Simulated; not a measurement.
**Relaxing In3Ru**

Method: DFT r2SCAN, scalar-relativistic, plane waves, PAW.

The start is a database structure of In3Ru, space group P4_2/mnm (No. 136).

Input of the last, converged step (default PAW datasets):

```yaml
crystal:
  lattice:
    - [7.02862155, 0.0, 0.0]
    - [0.0, 7.02862155, 0.0]
    - [0.0, 0.0, 7.31360879]
  atoms:
    - { symbol: In, position: [0.15527722, 0.15527722, 0.26349743] }
    - { symbol: In, position: [0.65527722, 0.34472278, 0.76349743] }
    - { symbol: In, position: [0.15527722, 0.15527722, 0.73650257] }
    - { symbol: In, position: [0.84472278, 0.84472278, 0.73650257] }
    - { symbol: In, position: [0.65527722, 0.34472278, 0.23650257] }
    - { symbol: In, position: [0.5, 0.0, 0.0] }
    - { symbol: In, position: [0.0, 0.5, 0.0] }
    - { symbol: In, position: [0.34472278, 0.65527722, 0.76349743] }
    - { symbol: In, position: [0.34472278, 0.65527722, 0.23650257] }
    - { symbol: In, position: [0.84472278, 0.84472278, 0.26349743] }
    - { symbol: In, position: [0.5, 0.0, 0.5] }
    - { symbol: In, position: [0.0, 0.5, 0.5] }
    - { symbol: Ru, position: [0.65589649, 0.65589649, 0.0] }
    - { symbol: Ru, position: [0.15589649, 0.84410351, 0.5] }
    - { symbol: Ru, position: [0.84410351, 0.15589649, 0.5] }
    - { symbol: Ru, position: [0.34410351, 0.34410351, 0.0] }
basis:
  ecutwfc: 500
kpoints:
  mp_grid: { grid: [6, 6, 6] }
hamiltonian:
  xc: r2scan
scf:
  occupations: { method: gaussian, width: 0.02 }
output:
  forces: true
  stress: true
  eigenvalues: true
relax:
  adjacent_minimum: "off"
  f_tol: 0.01
  max_steps: 80
  cell: { stress_tol: 0.05 }
```

Launched as:

```bash
dft run input.yaml --threads 4 --pin off --max-ram 8192MiB --backend cpu --events-out ev --progress --plain --runs-dir out
```

End of the output:

```
SCF converged after 5 iterations
Free energy (F): -90908.534587 eV
Harris-Foulkes:  -90908.534587 eV  (|F-HF|=1.46e-11)
Internal energy: -90908.534587 eV  (E = F + TS)
E sigma→0 (E₀):  -90908.534587 eV
Fermi energy:    12.242698 eV
--- Per-component energies (eV) ---
  E_band       = -972.222150
  E_kinetic    = 4980.992386
  E_local      = -21699.988948  (includes V_loc(G=0)·N_el)
  E_nonlocal   = 5784.626360
  E_hartree    = 8404.845233
  E_xc         = -3154.835479
  E_vxc        = -2358.626344  (∫ρ·V_xc dr)
  E_paw        = -64121.107029  (= ΣΔE_a)
  E_vpaw       = -4654.870802  (= ΣTr[D̂ρ^β])
  E_aug_tail   = 0.000435  (compensation charges beyond the density's cutoff)
  E_vtau       = 165.954451  (kinetic-family band-sum trace: ∫τ·v_τ [+ j·A + Jᵃ·Aᵃ] dr)
  E_ewald      = -21113.410271
  E_core_change = 10.342728  (= ΣΔE_core)
  E_smearing   =  0.000000  (= −TS)
  E_closure    =  0.000000  (closes the sum)
  Σ components = -90908.534587   (vs F -90908.534587, Δ=0.00e0)
--- Forces (eV/Å), atoms counted from 1 ---
  atom   1  In     0.00213887     0.00213887     0.00443089
  atom   2  In     0.00213887    -0.00213887     0.00443089
  atom   3  In     0.00213887     0.00213887    -0.00443089
  atom   4  In    -0.00213887    -0.00213887    -0.00443089
  atom   5  In     0.00213887    -0.00213887    -0.00443089
  atom   6  In     0.00000000     0.00000000     0.00000000
  atom   7  In     0.00000000     0.00000000     0.00000000
  atom   8  In    -0.00213887     0.00213887     0.00443089
  atom   9  In    -0.00213887     0.00213887    -0.00443089
  atom  10  In    -0.00213887    -0.00213887     0.00443089
  atom  11  In     0.00000000     0.00000000     0.00000000
  atom  12  In     0.00000000     0.00000000     0.00000000
  atom  13  Ru     0.00361617     0.00361617     0.00000000
  atom  14  Ru     0.00361617    -0.00361617     0.00000000
  atom  15  Ru    -0.00361617     0.00361617     0.00000000
  atom  16  Ru    -0.00361617    -0.00361617     0.00000000
  max |Σ_I F_I| component: 1.78e-17 eV/Å
--- Stress (GPa, compression-positive) ---
        0.018195       0.000000       0.000000
        0.000000       0.018195       0.000000
        0.000000       0.000000      -0.012873
  P = ⅓ Tr σ = 0.0078 GPa (0.078 kbar)
--- Relaxed structure (3 steps of the walk, 2 accepted, 1 SCFs on fresh bases) ---
  F+E_penalty+E_count = -90908.53458660 eV   max|allowed force component| = 4.431e-3 eV/Å   (the final SCF, on the basis selected at the relaxed cell)
  cell:  # Å, volume = 359.8125 Å³
    - [7.021229, 0.0, 0.0]
    - [0.000000, 7.021229, 0.0]
    - [0.0, 0.0, 7.298775]
  atoms:
    - { symbol: In, position: [0.155150, 0.155150, 0.263468] }
    - { symbol: In, position: [0.655150, 0.344850, 0.763468] }
    - { symbol: In, position: [0.155150, 0.155150, 0.736532] }
    - { symbol: In, position: [0.844850, 0.844850, 0.736532] }
    - { symbol: In, position: [0.655150, 0.344850, 0.236532] }
    - { symbol: In, position: [0.500000, 0.000000, 0.0] }
    - { symbol: In, position: [0.000000, 0.500000, 0.0] }
    - { symbol: In, position: [0.344850, 0.655150, 0.763468] }
    - { symbol: In, position: [0.344850, 0.655150, 0.236532] }
    - { symbol: In, position: [0.844850, 0.844850, 0.263468] }
    - { symbol: In, position: [0.500000, 0.000000, 0.5] }
    - { symbol: In, position: [0.000000, 0.500000, 0.5] }
    - { symbol: Ru, position: [0.655940, 0.655940, 0.0] }
    - { symbol: Ru, position: [0.155940, 0.844060, 0.5] }
    - { symbol: Ru, position: [0.844060, 0.155940, 0.5] }
    - { symbol: Ru, position: [0.344060, 0.344060, 0.0] }
```

Total energies depend on the potentials used, so only differences within one code and one set of settings carry meaning.

The result has space group P4_2/mnm (No. 136). Around In on Wyckoff site j (8 atoms of the primitive cell) lie 3 Ru at 2.69–2.78 Å and 1 In at 3.08 Å (next In at 3.17 Å); In on Wyckoff site c (4 atoms of the primitive cell) is coordinated by 2 Ru at 2.65 Å; Ru is coordinated by 8 In at 2.65–2.78 Å and 1 Ru at 3.10 Å.

Against the elements it lies at -0.243 eV/atom. Energies over the elements count from the elements' standard structures at the same level, with no empirical corrections.

A structure relaxed within its symmetry needn't be a true minimum.

Time and hardware: 4 timed runs behind this took 15 s to 2.1 min of wall time each, on 1 to 4 threads (processor not recorded). For example: r2SCAN single point, 15 s on 4 threads; r2SCAN cell relaxation, 2.1 min on 4 threads. The times give a sense of scale, and aren't a controlled comparison. The program was a development build.
